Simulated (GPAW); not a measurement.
# TiSi (Amm2) in GPAW: a series of runs

One crystal, TiSi, is run at these levels: PBEsol, PBEsol+D3, PBEsol+D3(BJ), PBEsol+D3(BJ)+ATM, PBEsol+D4; tasks: relaxation of cell and atoms.

All numbers are computed with GPAW 26.7.0; they aren't measurements. Logs are shortened: lines on timing, memory, paths and dates and some standing lists are left out, and cuts for length are marked. The log counts tension as positive stress, the text compression.

## (1) The structure

Symmetry: Amm2, No. 38, orthorhombic system. The conventional cell has a = 3.799 Å, b = 3.613 Å, c = 4.279 Å, α = 90.00°, β = 90.00°, γ = 90.00°. Around Ti (site symmetry mm2) lie 8 Si at 2.62 to 2.90 Å and 4 Ti at 2.80 Å. Si (site symmetry mm2) has 8 Ti at 2.62 to 2.90 Å and 4 Si at 2.80 Å as nearest neighbours.

The cell comes from a database or a generator and needn't be the stable form of this composition.

## (2) Relaxation of cell and atoms, PBEsol

File run.py:

```python
from ase import Atoms
from ase.filters import FrechetCellFilter
from ase.io import write
from ase.optimize import BFGS
from gpaw import GPAW, PW, setup_paths

setup_paths.insert(0, '.')

atoms = Atoms(['Ti', 'Si'],
              cell=[[3.798949, 0.0, 0.0],
                    [0.0, 1.806697, 2.139481],
                    [0.0, -1.806697, 2.139481]],
              scaled_positions=[[0.0, 0.044836, 0.044836],
                                [0.5, 0.556664, 0.556664]],
              pbc=True)

calc = GPAW(mode=PW(600),
            xc='PBEsol',
            kpts={'size': (6, 8, 8), 'gamma': True},
            occupations={'name': 'fermi-dirac', 'width': 0.05},
            nbands=18,
            convergence={'density': 1e-05, 'forces': 0.0001},
            maxiter=150,
            txt='gpaw.txt')
atoms.calc = calc
opt = BFGS(FrechetCellFilter(atoms), trajectory='relax.traj', logfile='-')
done = opt.run(fmax=0.02, steps=60)
calc.write('gs.gpw')
write('result.traj', atoms)
print('Converged:', done)
print('Cell:', atoms.cell.cellpar().round(4))
print('Volume:', round(atoms.get_volume(), 4))
print(atoms.get_scaled_positions().round(5))
```

Potentials or basis: PAW data sets generated in the run's folder for this functional, pw.

On the command line:

```sh
> gpaw-setup -f PBEsol Si Ti
> OMP_NUM_THREADS=1 python run.py
```

gpaw.txt:

```text
__  _  _
 | _ |_)|_||  |
 |__||  | ||/\| - 26.7.0

Input parameters:
  mode=PW(ecut=600.0),
  convergence={'density': 1e-05, 'forces': 0.0001},
  kpts=MonkhorstPack(size=(6, 8, 8), gamma=True),
  maxiter=150,
  nbands=18,
  occupations=Occupations(name='fermi-dirac', width=0.05),
  xc=XC(name='PBEsol')

Diagonalizing LCAO Hamiltonian
Converting LCAO to pw mode

           Si

       Ti

Atoms  # Å, Bohr magnetons
|   | symbol |        x |         y |        z |    initial magnetic moments |
|---|--------|----------|-----------|----------|-----------------------------|
| 0 |     Ti | 0.000000 | -0.000000 | 0.191852 | ( 0.0000,  0.0000,  0.0000) |
| 1 |     Si | 1.899474 |  0.000000 | 2.381944 | ( 0.0000,  0.0000,  0.0000) |
[... 661 lines left out ...]
|         14 |        18.735 |     0.000 |
|         15 |        23.044 |     0.000 |
|        ... |               |           |
|         17 |        27.450 |     0.000 |

No gap
No difference between direct/indirect transitions

Stress tensor  # eV/Ang^3
|         x |         y |        z |
|-----------|-----------|----------|
| -0.012518 |  0.000000 | 0.000000 |
|  0.000000 | -0.012135 | 0.000000 |
|  0.000000 |  0.000000 | 0.011418 |

Forces  # eV/Ang
|       x |        y |        z |
|---------|----------|----------|
| 0.00000 | -0.00000 |  0.03882 |  # Ti   0
| 0.00000 |  0.00000 | -0.03882 |  # Si   1

Interpolating wave functions to new cell
[... 208 lines left out ...]
|         14 |        18.748 |     0.000 |
|         15 |        23.092 |     0.000 |
|        ... |               |           |
|         17 |        27.478 |     0.000 |

No gap
No difference between direct/indirect transitions

Stress tensor  # eV/Ang^3
|         x |         y |        z |
|-----------|-----------|----------|
| -0.012981 |  0.000000 | 0.000000 |
|  0.000000 | -0.012613 | 0.000000 |
|  0.000000 |  0.000000 | 0.009531 |

Forces  # eV/Ang
|       x |        y |        z |
|---------|----------|----------|
| 0.00000 |  0.00000 |  0.03991 |  # Ti   0
| 0.00000 | -0.00000 | -0.03989 |  # Si   1

Interpolating wave functions to new cell
[... 209 lines left out ...]
|         14 |        18.729 |     0.000 |
|         15 |        23.341 |     0.000 |
|        ... |               |           |
|         17 |        27.565 |     0.000 |

No gap
No difference between direct/indirect transitions

Stress tensor  # eV/Ang^3
|         x |         y |         z |
|-----------|-----------|-----------|
| -0.007096 |  0.000000 |  0.000000 |
|  0.000000 | -0.007929 |  0.000000 |
|  0.000000 |  0.000000 | -0.005463 |

Forces  # eV/Ang
|       x |       y |        z |
|---------|---------|----------|
| 0.00000 | 0.00000 |  0.03825 |  # Ti   0
| 0.00000 | 0.00000 | -0.03824 |  # Si   1

Interpolating wave functions to new cell
[... 208 lines left out ...]
|         14 |        18.650 |     0.000 |
|         15 |        23.220 |     0.000 |
|        ... |               |           |
|         17 |        27.470 |     0.000 |

No gap
No difference between direct/indirect transitions

Stress tensor  # eV/Ang^3
|         x |         y |         z |
|-----------|-----------|-----------|
| -0.001250 |  0.000000 |  0.000000 |
|  0.000000 | -0.002649 | -0.000000 |
|  0.000000 | -0.000000 | -0.001913 |

Forces  # eV/Ang
|       x |        y |        z |
|---------|----------|----------|
| 0.00000 | -0.00000 |  0.03478 |  # Ti   0
| 0.00000 |  0.00000 | -0.03476 |  # Si   1

Interpolating wave functions to new cell
[... 437 lines left out ...]
|         14 |        18.608 |     0.000 |
|         15 |        23.156 |     0.000 |
|        ... |               |           |
|         17 |        27.426 |     0.000 |

No gap
No difference between direct/indirect transitions

Stress tensor  # eV/Ang^3
|         x |        y |         z |
|-----------|----------|-----------|
|  0.001700 | 0.000000 | -0.000000 |
|  0.000000 | 0.000177 |  0.000000 |
| -0.000000 | 0.000000 | -0.000100 |

Forces  # eV/Ang
|       x |        y |        z |
|---------|----------|----------|
| 0.00000 |  0.00000 |  0.02950 |  # Ti   0
| 0.00000 | -0.00000 | -0.02940 |  # Si   1

Interpolating wave functions to new cell
[... 160 lines left out ...]
SCF iterations
|iter     | |      energy | eigst |  dens |force |
|---------|-|-------------|-------|-------|------|
|iter:   1| |  -14.143329 | -1.69 |       |      |
|iter:   2| |  -14.143088 | -4.35 | -2.41 |      |
|iter:   3| |  -14.141708c| -3.90 | -2.45 |      |
|iter:   4| |  -14.141732c| -5.46 | -3.17 |      |
|iter:   5| |  -14.141694c| -5.83 | -3.32 |      |
|iter:   6| |  -14.141696c| -6.85 | -3.71 |      |
|iter:   7| |  -14.141696c| -7.57c| -4.52 |      |
|iter:   8| |  -14.141696c| -8.24c| -5.16c|      |
|iter:   9| |  -14.141696c| -9.11c| -5.74c|-3.77 |
|iter:  10| |  -14.141696c| -9.75c| -6.56c|-4.90c|

Converged in 10 steps
Energy contributions relative to reference atoms: (reference = -31069.444358)

Energy contributions:
  Kinetic:          13.473571
  Coulomb:         -10.563056
  Zero:             -0.037311
  External:          0.000000
  Xc:              -17.010739
  Entropy:          -0.008323
  Spinorbit:         0.000000
  ----------------------------
  Free energy:     -14.145858
  Extrapolated:    -14.141696
[... 203 lines left out ...]
SCF iterations
|iter     | |      energy | eigst |  dens |force |
|---------|-|-------------|-------|-------|------|
|iter:   1| |  -14.142910 | -2.03 |       |      |
|iter:   2| |  -14.142744 | -4.36 | -2.50 |      |
|iter:   3| |  -14.141794c| -4.14 | -2.54 |      |
|iter:   4| |  -14.141775c| -5.82 | -3.31 |      |
|iter:   5| |  -14.141781c| -6.20 | -3.53 |      |
|iter:   6| |  -14.141777c| -7.04 | -3.81 |      |
|iter:   7| |  -14.141777c| -7.69c| -4.64 |      |
|iter:   8| |  -14.141777c| -8.53c| -5.30c|      |
|iter:   9| |  -14.141777c| -9.25c| -5.85c|-3.87 |
|iter:  10| |  -14.141777c| -9.98c| -6.81c|-5.48c|

Converged in 10 steps
Energy contributions relative to reference atoms: (reference = -31069.444358)

Energy contributions:
  Kinetic:          13.501369
  Coulomb:         -10.588370
  Zero:             -0.037206
  External:          0.000000
  Xc:              -17.013393
  Entropy:          -0.008354
  Spinorbit:         0.000000
  ----------------------------
  Free energy:     -14.145954
  Extrapolated:    -14.141777
[... 44 lines left out ...]
            Si

       Ti

Atoms  # Å, Bohr magnetons
|   | symbol |         x |        y |        z |    initial magnetic moments |
|---|--------|-----------|----------|----------|-----------------------------|
| 0 |     Ti | -0.000000 | 0.000000 | 0.206659 | ( 0.0000,  0.0000,  0.0000) |
| 1 |     Si |  1.904998 | 0.000000 | 2.241045 | ( 0.0000,  0.0000,  0.0000) |

Unit cell  # Å
| periodic |         x |         y |         z |  lengths |    angles |
|----------|-----------|-----------|-----------|----------|-----------|
|      yes |  3.809997 | -0.000000 | -0.000000 | 3.809997 | 83.695758 |
|      yes | -0.000000 |  1.822249 |  2.034650 | 2.731372 | 90.000000 |
|      yes | -0.000000 | -1.822249 |  2.034650 | 2.731372 | 90.000000 |

Number of symmetries: 4
Symmetry operations  # r_c * U_cc + t_c -> r_c
|   | kind |            matrix            |
|---|------|------------------------------|
| 0 |  E   |  1, 0, 0,  0, 1, 0,  0, 0, 1 |
| 1 |  σ   |  1, 0, 0,  0, 0, 1,  0, 1, 0 |
| 2 |  σ   | -1, 0, 0,  0, 1, 0,  0, 0, 1 |
| 3 |  C2  | -1, 0, 0,  0, 0, 1,  0, 1, 0 |
[... 197 lines left out ...]
Forces  # eV/Ang
|       x |        y |        z |
|---------|----------|----------|
| 0.00000 | -0.00000 | -0.00038 |  # Ti   0
| 0.00000 |  0.00000 |  0.00043 |  # Si   1

# Writing to gs.gpw (mode='')
```

It took 4.2 min on 1 thread of Arm Neoverse V1, shared host; peak memory 0.26 GiB.

Results:

- Free energy: -14.1459 eV
- Relaxed volume: 14.13 Å³/atom
- Relaxed cell: a = 3.810 Å, b = 2.731 Å, c = 2.731 Å, α = 83.70°, β = 90.00°, γ = 90.00°
- Space group after relaxing (to 0.05 Å): Cmmm (No. 65)
- Energy gained by relaxing: 12.7 meV/atom
- Ionic steps: 11
- Pressure after relaxing: -0.1 GPa
- Band gap on the k mesh: none (metal or under the smearing width)

Step by step:
```
step  energy change (eV)  largest force (eV/Å)  pressure (GPa)  volume (Å³)
   1              0.0000                0.0329           -4.09        29.37
   2             -0.0054                0.0341           -3.07        29.13
   3             -0.0136                0.0388            0.71        28.31
   4             -0.0149                0.0399            0.86        28.26
   5             -0.0234                0.0383            1.09        28.04
   6             -0.0246                0.0348            0.31        28.17
   7             -0.0250                0.0318           -0.02        28.23
   8             -0.0251                0.0295           -0.09        28.25
   9             -0.0254                0.0162           -0.27        28.28
  10             -0.0254                0.0053           -0.23        28.28
  11             -0.0254                0.0004           -0.08        28.25
```

Final structure:
```cif
data_structure
_symmetry_space_group_name_H-M 'P 1'
_symmetry_Int_Tables_number 1
_cell_length_a 3.8100
_cell_length_b 2.7314
_cell_length_c 2.7314
_cell_angle_alpha 83.696
_cell_angle_beta 90.000
_cell_angle_gamma 90.000
_cell_volume 28.25
loop_
_atom_site_label
_atom_site_type_symbol
_atom_site_fract_x
_atom_site_fract_y
_atom_site_fract_z
_atom_site_occupancy
Ti1 Ti 0.00000 0.05078 0.05078 1
Si1 Si 0.50000 0.55072 0.55072 1
```

Levels at points of the mesh, in eV from the Fermi level:
```
           k point  band 5  band 6  band 7  band 8  band 9  band 10  band 11  band 12
(0.00, 0.00, 0.00)  -12.07   -2.66   -1.98   -1.37    1.78     2.29     3.18     5.51
(0.00, 0.50, 0.00)   -7.77   -6.62   -3.14   -0.85    1.53     2.46     4.42     4.63
(0.00, 0.50, 0.50)   -5.79   -3.65   -1.97   -1.37   -1.03    -0.57     2.73     3.18
(0.50, 0.00, 0.00)  -10.72   -6.73   -1.08    0.36    0.81     1.58     3.23     6.80
(0.50, 0.50, 0.00)   -8.15   -5.12   -2.70   -1.81    1.27     1.69     2.01     3.24
(0.50, 0.50, 0.50)   -4.92   -4.05   -3.77   -2.82    2.16     2.26     2.96     4.11
```

Caveat: the real-space grid changes only in steps as the cell moves.

## (3) Relaxation of cell and atoms, PBEsol+D3

Changes to run.py since step 2:

```diff
@@ -1,2 +1,3 @@
 from ase import Atoms
+from ase.calculators.mixing import SumCalculator
 from ase.filters import FrechetCellFilter
@@ -4,2 +5,3 @@
 from ase.optimize import BFGS
+from dftd3.ase import DFTD3
 from gpaw import GPAW, PW, setup_paths
@@ -24,3 +26,3 @@
             txt='gpaw.txt')
-atoms.calc = calc
+atoms.calc = SumCalculator([calc, DFTD3(method='pbesol', damping='d3zero')])
 opt = BFGS(FrechetCellFilter(atoms), trajectory='relax.traj', logfile='-')
```

Potentials or basis: PAW data sets generated in the run's folder for this functional, pw.

On the command line:

```sh
> gpaw-setup -f PBEsol Si Ti
> OMP_NUM_THREADS=1 python run.py
```

It took 3.4 min on 1 thread of Arm Neoverse V1, shared host; peak memory 0.27 GiB.

It converged, with:

```yaml
Free_energy: -14.7827 eV
Relaxed_volume: 13.65 Å³/atom
Relaxed_cell: a = 3.802 Å, b = 2.688 Å, c = 2.688 Å, α = 83.86°, β = 90.00°, γ = 90.00°
Space_group_after_relaxing_to_0.05_Å: Cmmm (No. 65)
Energy_gained_by_relaxing: 33.6 meV/atom
Ionic_steps: 9
Pressure_after_relaxing: -0.1 GPa
Band_gap_on_the_k_mesh: none (metal or under the smearing width)
Dispersion_energy_per_atom: -0.327 eV
```

Stress tensor (GPa, compression positive):
```
-0.12  0.00  0.00
 0.00 -0.09  0.00
 0.00  0.00  0.00
```

Step by step:
| step | energy change (eV) | largest force (eV/Å) | pressure (GPa) | volume (Å³) |
| --- | --- | --- | --- | --- |
| 1 | 0.0000 | 0.0264 | -8.28 | 29.37 |
| 2 | -0.0211 | 0.0289 | -6.33 | 28.89 |
| 3 | -0.0493 | 0.0455 | 0.83 | 27.39 |
| 4 | -0.0516 | 0.0465 | 0.66 | 27.41 |
| 5 | -0.0661 | 0.0444 | 0.24 | 27.28 |
| 6 | -0.0667 | 0.0394 | 0.01 | 27.29 |
| 7 | -0.0667 | 0.0371 | -0.02 | 27.30 |
| 8 | -0.0672 | 0.0091 | -0.14 | 27.31 |
| 9 | -0.0671 | 0.0010 | -0.07 | 27.31 |

Final structure:
```
Ti Si
1.0
     3.80236    0.00000    0.00000
     0.00000    1.79594    1.99944
     0.00000   -1.79594    1.99944
Ti Si
1 1
Direct
  0.00000 0.05068 0.05068
  0.50000 0.55082 0.55082
```

Levels at points of the mesh, in eV from the Fermi level:
```csv
k point,band 4,band 5,band 6,band 7,band 8,band 9,band 10,band 11,band 12,band 13
"(0.00, 0.00, 0.00)",-32.31,-12.32,-2.79,-2.14,-1.45,1.89,2.40,3.38,5.86,6.43
"(0.00, 0.50, 0.00)",-32.29,-7.80,-6.81,-3.33,-0.89,1.63,2.60,4.64,4.66,4.94
"(0.00, 0.50, 0.50)",-32.75,-5.81,-3.70,-1.98,-1.43,-1.14,-0.64,2.90,3.25,4.73
"(0.50, 0.00, 0.00)",-32.31,-10.96,-6.86,-1.16,0.25,0.95,1.70,3.43,6.84,8.74
"(0.50, 0.50, 0.00)",-32.29,-8.28,-5.30,-2.68,-1.85,1.23,1.78,2.16,3.32,6.40
"(0.50, 0.50, 0.50)",-32.78,-5.06,-4.19,-3.87,-2.62,2.21,2.23,3.12,4.17,4.74
```

Caveat: the real-space grid changes only in steps as the cell moves; pairwise dispersion overbinds metals, which lowers pressure and volume.

[end of part 1 of 3]
